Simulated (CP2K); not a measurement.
Runs of CP2K 2026.2 on ZrC. It takes space group Fm-3m (No. 225, cubic). Conventional cell: a = 4.730 Å, b = 4.730 Å, c = 4.730 Å, α = 90.00°, β = 90.00°, γ = 90.00°. Zr (site symmetry m-3m) has 6 C at 2.36 to 2.37 Å as nearest neighbours. C (site symmetry m-3m) is surrounded by 6 Zr at 2.36 to 2.37 Å. 

```csv
task,level,potentials or basis,cell,k mesh,smearing,EPS_DEFAULT,NGRIDS,EXTRAPOLATION,optimiser,most steps,gap on the mesh (eV),pressure (GPa),relaxed volume (Å³/atom)
relaxation of cell and atoms,revPBE+D3(BJ),"POTENTIAL_UZH Zr GTH-PBE-q12, C GTH-PBE-q4; TZVP-MOLOPT-PBE-GTH basis",relaxed,10 × 10 × 10,fermi-dirac 0.05 eV,1.0E-10,5,USE_PREV_P,LBFGS,40,none,0.0,(b)
band structure,PBE,"POTENTIAL_UZH Zr GTH-PBE-q12, C GTH-PBE-q4; TZVP-MOLOPT-PBE-GTH basis",as given,10 × 10 × 10,fermi-dirac 0.01 eV,1.0E-9,5,-,-,-,none,-1.0,-
single point,PBE,"POTENTIAL_UZH Zr GTH-PBE-q12, C GTH-PBE-q4; TZVP-MOLOPT-PBE-GTH basis",as given,10 × 10 × 10,gaussian 0.02 eV,1.0E-10,4,-,-,-,none,-1.0,-
band structure,r2SCAN,"POTENTIAL_UZH Zr GTH-SCAN-q12, C GTH-SCAN-q4; TZVP-MOLOPT-SCAN-GTH basis",as given,10 × 10 × 10,fermi-dirac 0.05 eV,1.0E-10,4,-,-,-,none,-0.7,-
band structure,PBEsol,"POTENTIAL_UZH Zr GTH-PBE-q12, C GTH-PBE-q4; TZVP-MOLOPT-PBE-GTH basis",as given,10 × 10 × 10,fermi-dirac 0.05 eV,1.0E-9,4,-,-,-,none,-5.8,-
band structure,revPBE+D3(BJ),"POTENTIAL_UZH Zr GTH-PBE-q12, C GTH-PBE-q4; TZVP-MOLOPT-PBE-GTH basis",cell strained at random at fixed volume,10 × 10 × 10,gaussian 0.05 eV,1.0E-10,4,-,-,-,none,-8.6,-
relaxation of cell and atoms,PBE,"POTENTIAL_UZH Zr GTH-PBE-q12, C GTH-PBE-q4; TZVP-MOLOPT-PBE-GTH basis",relaxed,7 × 7 × 7,fermi-dirac 0.05 eV,1.0E-9,4,USE_PREV_P,BFGS,40,none,0.0,(a)
```

Alike in all rows: no spin polarisation.

**Question.** Estimate the missing entries.

**Answer.** (a) 13.17; (b) 12.71.

Caveats: the basis of atomic orbitals isn't converged, which shifts pressures, moduli and gaps; the potentials were made for another functional, which shifts forces and pressure (some runs); the run breaks the cell's symmetry a little (some runs); pairwise dispersion overbinds metals, which lowers pressure and volume (some runs); the printed path begins after the first move (some runs).

A k mesh can miss the band edges, and the runs leave out spin-orbit coupling on Zr.

A gap of «none» marks a metal or a gap under the smearing width.

Not every run made on this cell is shown here.

Wall-clock times with 2 atoms in the input: PBEsol band structure, 69 s on 2 threads; PBE single point, 2 min on one thread; PBE band structure, 2.6 min on one thread; revPBE+D3(BJ) band structure, 4 min on one thread; PBE cell relaxation, 4.8 min on one thread; r2SCAN band structure, 6.8 min on one thread; revPBE+D3(BJ) cell relaxation, 34 min on one thread. They ran on various Arm Neoverse and Intel Xeon processors. Launch command of the longest: `OMP_NUM_THREADS=1 cp2k.psmp -i zrc_vcrelax.inp -o zrc_vcrelax.out`. This isn't a like-for-like benchmark. The hosts were shared, so the times are rough.
